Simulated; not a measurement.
**In on a Ti site in BaTiO3, calculated**

Level of theory: PBEsol, collinear spin, scalar-relativistic; plane waves to 420 eV (PAW set soft_2), k-mesh 2×2×2 shifted by half a step.

The relaxed host crystal (Kohn–Sham gap 2.14 eV):

```
CELL_PARAMETERS angstrom
3.94992 0.00000 0.00000
0.00000 2.82845 2.83866
0.00000 -2.82845 2.83866
ATOMIC_POSITIONS crystal
Ba 0.00000 0.00363 0.00363
Ti 0.50000 0.51648 0.51648
O 0.50000 0.98148 0.49032
O 0.50000 0.49032 0.98148
O 0.00000 0.48799 0.48799
```

Supercell of 30 atoms, rows of the matrix [[1,-1,-1],[-1,-1,-1],[0,1,-2]] times the cell vectors; In on a Ti site at (0.500, 0.516, 0.516) in fractions of the cell above. Atoms are relaxed at the host's cell. The cell loses 1 of its 6 Ti, so this is a heavily doped crystal.

How does the lattice relax around the defect, and where do the electrons go?

Distances from the In atom (Å), by shell of the perfect crystal:

| shell | perfect crystal | relaxed, charge 0 |
| --- | --- | --- |
| 2 O | 1.87 | 2.13 |
| 2 O | 1.98 | 2.08 |
| 2 O | 2.15 | 2.15 |

```
charge  moment of the cell (μB)  moment on In (μB)  gap of the cell on the mesh (eV)                                carriers
     0                     0.51               0.00                              0.00  in a band of the host or near its edge
```

On this mesh the host's own supercell has a gap of 2.32 eV.

At charge 0 a carrier lies in a band of the host or at its edge (levels aligned by the semicore states), so it isn't shown to be bound to the defect (semilocal functionals spread carriers too far and can miss a bound one), and no level is taken from that state.

No formation energy is given, since the neutral cell holds a carrier in a band.

Caveats: semilocal functionals make gaps too small, which shifts levels too; small supercell, so energies and levels can be off by tenths of an eV; the atoms kept the symmetry of the start, so a distorted state could lie lower.

Timing: 5 of the runs behind this took 3.8 s to 1.9 min of wall time each (median 18 s), on 8 threads of Arm Neoverse V1. Of these: PBEsol single point (30 atoms), 3.8 s; PBEsol cell relaxation (5 atoms), 18 s; PBEsol phonon run, 36 s; PBEsol relaxation (30 atoms), 1.9 min. Launch command: `dft run input.yaml --threads 8 --pin off --max-ram 16384MiB --backend cpu --events-out ev --progress --plain --runs-dir out`. This isn't a like-for-like benchmark. The machines were shared with other jobs. The program was a development build.
